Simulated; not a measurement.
**KCdF$_{3}$ on a mismatched substrate**

Theory: DFT PBE, scalar-relativistic, plane waves, PAW. Settings: 420 eV cutoff, 6×6×6 k-mesh, Gaussian smearing of 0.02 eV, no spin polarisation.

Starting point, cell and atoms relaxed:

```xyz
5
Lattice="4.4591 0.0000 0.0000 0.0000 4.4591 0.0000 0.0000 0.0000 4.4591" Properties=species:S:1:pos:R:3 pbc="T T T"
K     0.0000    0.0000    0.0000
Cd    2.2296    2.2296    2.2296
F     0.0000    2.2296    2.2296
F     2.2296    0.0000    2.2296
F     2.2296    2.2296    0.0000
```

The a-b plane is strained alike in both directions, as on a substrate, while c and the atoms relax within the symmetry that the strain leaves. Stress is positive in compression; energies are free energies at the smearing used, per atom.

| strain (%) | c (Å) | σ in plane (GPa) | ΔE (meV/atom) |
| --- | --- | --- | --- |
| -6.0 | 4.6574 | 10.12 | 59.01 |
| -4.0 | 4.5828 | 5.96 | 24.34 |
| -2.0 | 4.5173 | 2.66 | 5.76 |
| +0.0 | 4.4591 | 0.05 | 0.00 |
| +2.0 | 4.4116 | -2.04 | 4.67 |
| +4.0 | 4.3695 | -3.68 | 17.68 |
| +6.0 | 4.3325 | -4.96 | 37.35 |

**Question.** Get the biaxial modulus twice, from the stresses and from the energies of the innermost pair.

**Answer.** From stress: M = −Δσ/Δε = (2.66 − (-2.04)) / 0.040 = 117 GPa. Two in-plane directions each store σε/2, so the energy density is Mε²: M = (mean ΔE)/(V ε²) = 5.21 meV / (17.733 Å³ × 0.020²) × 0.16022 GPa Å³/meV = 118 GPa. The two agree.

**Question.** How well does Mε², with M from the stresses, predict the outermost points?

**Answer.** 46.8 meV predicted against 59.0 computed at -6.0 %; 46.8 meV predicted against 37.4 computed at +6.0 %. Compression costs more than stretching, the usual sign of bonds that stiffen as they shorten.

**Question.** How does c respond, and up to what thickness can a film with 1 % or 2 % misfit stay coherent on a thick substrate?

**Answer.** c answers with ε_c = −0.59 ε. In an isotropic solid that ratio is 2ν/(1 − ν), so ν = r/(2 + r) = 0.23. A film of thickness h stores Mε²h per area, 11.7 mJ/m² per nm at 1 %. The Matthews–Blakeslee balance for pure edge misfit dislocations, h = b/(8πf(1 + ν)) × (ln(h/b) + 1), with b taken as the in-plane vector a = 4.46 Å, solved by iteration, gives 4.9 nm at f = 1 % and 1.7 nm at 2 %. This is an isotropic estimate in which the moduli cancel; the real Burgers vector, glide system, anisotropy and slow kinetics can shift it by a factor of a few, mostly upward.

Symmetry holds off the tilts and polar distortions that many cubic perovskites undergo.

Time and hardware: 14 of the runs behind this (inputs of 5 atoms) needed 4.7 to 41 s of wall time each (median 16 s), on one thread of Arm Neoverse V2 or Intel Xeon Platinum 8259CL (Skylake/Cascade Lake). Of these: PBE single point, 4.7 s; PBE cell relaxation (6 runs), 23 to 41 s each. Launch command: `dft run input.yaml --threads 1 --pin off --max-ram 2560MiB --backend cpu --events-out ev --progress --plain --runs-dir out`. This isn't a like-for-like benchmark. The hosts were shared with other jobs. The program was a development build.
